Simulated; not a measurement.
Clamped-ion strain scan in CaZrN₂

Level of theory: DFT PBEsol, scalar-relativistic, plane waves, PAW. Cutoff 420 eV, Γ-centred 12×12×12 k-points, Gaussian smearing of 0.03 eV. No spin polarisation. Energies are free energies at this smearing, counted from the undisturbed cell; pressure is positive in compression.

The starting cell (as given, not relaxed at this level; it stands at -4.4 GPa, and it needn't be the usual structure):

```
Ca Zr N
1.0
     1.65709    0.95672    5.60669
    -1.65709    0.95672    5.60669
     0.00000   -1.91344    5.60669
Ca Zr N
1 1 2
Direct
  0.00000 0.00000 0.00000
  0.50000 0.50000 0.50000
  0.23812 0.23812 0.23812
  0.76188 0.76188 0.76188
```

The cell is strained by ε times the Voigt pattern (0, 1, 0, 0, 0, 0) (xx, yy, zz, yz, xz, xy; engineering shear) with fractional coordinates fixed.

| ε | ΔE (meV/atom) |
| --- | --- |
| -0.0400 | 10.8 |
| -0.0200 | -1.3 |
| 0.0000 | 0.0 |
| 0.0100 | 5.2 |
| 0.0300 | 23.9 |

(1) Predict the pressure (GPa) at each point.

Answers

(1)
```tsv
ε	pressure (GPa)
-0.0400	3.4
-0.0200	-0.7
0.0000	-4.4
0.0100	-6.1
0.0300	-9.1
```

Cost: 5 of the runs behind this (PBEsol single point; inputs of 4 atoms) took 19 to 46 s of wall time each (median 45 s), on one thread (processor not recorded). The program was a development build.
